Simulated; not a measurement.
HfTc, DFT, PBE, all-electron LAPW, scalar-relativistic, run on 1 thread of AMD EPYC 7R43 64-Core Processor (Zen 3) on a shared host.

The cell is COD entry 1523439, as deposited and not checked against the literature; nothing was relaxed.

Command: `dft run input.yaml --threads 1 --pin off --max-ram 2048MiB --backend cpu --events-out ev --progress --plain --runs-dir out`

```yaml
crystal:
  lattice:
    - [3.27, 0.0, 0.0]
    - [0.0, 3.27, 0.0]
    - [0.0, 0.0, 3.27]
  atoms:
    - { symbol: Hf, position: [0.0, 0.0, 0.0] }
    - { symbol: Tc, position: [0.5, 0.5, 0.5] }
kpoints:
  mp_grid: { grid: [13, 13, 13] }
  band_path:
    path:
      - [0.0, 0.0, 0.0]
      - [0.0, 0.5, 0.0]
      - [0.5, 0.5, 0.0]
      - [0.0, 0.0, 0.0]
      - [0.5, 0.5, 0.5]
      - [0.0, 0.5, 0.0]
      - [0.5, 0.5, 0.5]
      - [0.5, 0.5, 0.0]
    npoints: 14
scf:
  occupations: { method: fermi_dirac, width: 0.05 }
hamiltonian:
  xc: pbe
  pseudopotentials: { kind: all_electron, lapw: { basis_error: 0.0005 } }
output:
  forces: true
  stress: true
  eigenvalues: true
  fatbands: true
  populations: true
  dos: { projected: true, de: 0.2, e_range: [-14, 8] }
```

Problem. How large is the problem that the program sets up?

Solution. 84 irreducible k-points, 365 plane waves at Γ, 44 bands.

Problem. About how long does it take, and how much memory does it use?

Solution. 79 s of wall time for 10 SCF iterations, with a peak of 0.6 GiB. Times on shared machines scatter by tens of per cent.

Problem. And the same cell and mesh by all-electron PAW (datasets made for this crystal), asked for forces, stress, eigenvalues, efg and the same band path, on the same hardware?

Solution. 37 s, peak memory 0.73 GiB.
